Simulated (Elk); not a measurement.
# TbO2 under changes of volume

One of the cells (11.853 Å³/atom); the others are scaled copies at fixed shape and fractional positions:

```
Tb O
1.0
     0.00000    2.61000    2.61000
     2.61000    0.00000    2.61000
     2.61000    2.61000    0.00000
Tb O
1 2
Direct
  0.00000 0.00000 0.00000
  0.75000 0.75000 0.75000
  0.25000 0.25000 0.25000
```

```yaml
Program: Elk 11.2.3 (patched build)
Functional: PBEsol
Potentials_or_basis: APW+lo converged
rgkmax: 10
k_mesh: 9 × 9 × 9
Occupations: fermi-dirac, width 0.05 eV
Spin: collinear spin, ferromagnetic start
Seed_fields_in_the_spheres: "[6.0, 0.0, 0.0] a.u."
```

```csv
volume (Å³/atom),energy over the lowest point (meV/atom),gap on the mesh (eV)
11.142,49.14,0.31
11.379,?,?
11.616,10.90,0.28
11.853,2.37,0.27
12.090,0.00,0.26
12.327,3.03,0.25
12.564,10.90,0.24
```

Question: What does the run at 11.379 Å³/atom give?

Answer: Energy over the lowest point 26.22 meV/atom; gap on the mesh 0.29 eV.

Worked out: A Birch-Murnaghan fit of order 3 (a polynomial in V^(-2/3)) to the other rows has its minimum at 12.07 Å³/atom with B0 = V·E''(V) = 188 GPa and B' = 4.8. It gives 26.19 meV/atom at 11.379 Å³/atom, against the run's 26.22. A straight line through the other rows of the gap, of slope -0.572 eV per unit of ln V, gives 0.30 eV, against the run's 0.29.

Energies are extrapolated to zero smearing.

Caveats: no other magnetic states were tried; the magnetic or orbital state may not be the lowest; spin-orbit coupling is left out, which moves the levels of the heavy elements; an odd mesh through Γ misses points on the zone boundary, where band edges often lie; without U or exact exchange the f levels are misplaced, which can shift volumes.

Time and hardware: 7 timed runs behind this (PBEsol equation of state; inputs of 3 atoms) took 3.1 to 3.4 min of wall time each (median 3.2 min), on 4 threads of Arm Neoverse V2. Launch command: `OMP_NUM_THREADS=4 elk`. The hosts were shared with other jobs.
